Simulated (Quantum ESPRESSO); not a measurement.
IrPt under changes of volume

One of the cells (15.111 Å³/atom); the others are scaled copies at fixed shape and fractional positions:

```
Pt Ir
1.0
     1.39242    0.80392    4.49970
    -1.39242    0.80392    4.49970
     0.00000   -1.60783    4.49970
Pt Ir
1 1
Cartesian
  0.0000 0.0000 6.7495
  0.0000 0.0000 0.0000
```

The cell comes from a database or a generator and needn't be the stable form of this composition.

```yaml
Program: Quantum ESPRESSO 7.5
Functional: PBEsol
Potentials_or_basis: GBRV 1.5 PBEsol
Cutoff: 612 eV
Density_cutoff: 4898 eV
k_mesh: 11 × 11 × 11
Occupations: fermi-dirac, width 0.05 eV
Spin: no spin polarisation
```

```tsv
volume (Å³/atom)	energy over the lowest point (meV/atom)	pressure (GPa)
14.204	?	?
14.506	0.00	0.0
14.809	5.83	-6.6
15.111	23.34	-12.4
15.413	51.10	-17.4
15.715	87.82	-21.9
16.017	132.43	-25.8
```

What does the run at 14.204 Å³/atom give?

Energy over the lowest point 7.48 meV/atom; pressure 7.5 GPa.

Worked out: A Birch-Murnaghan fit of order 3 (a polynomial in V^(-2/3)) to the other rows has its minimum at 14.52 Å³/atom with B0 = V·E''(V) = 337 GPa and B' = 5.3 at fixed shape and positions, which overstates the stiffness. It gives 7.51 meV/atom at 14.204 Å³/atom, against the run's 7.48, and -dE/dV = 7.8 GPa, against 7.5.

Energies are extrapolated to zero smearing.

Time and hardware: 7 timed runs behind this (PBEsol single point; inputs of 2 atoms) needed 63 to 76 s of wall time each (median 75 s), on 2 MPI ranks of Arm Neoverse V1. Launch command: `OMP_NUM_THREADS=1 mpirun -n 2 pw.x -nk 2 -in pw.in > pw.out`. The hosts were shared with other jobs.
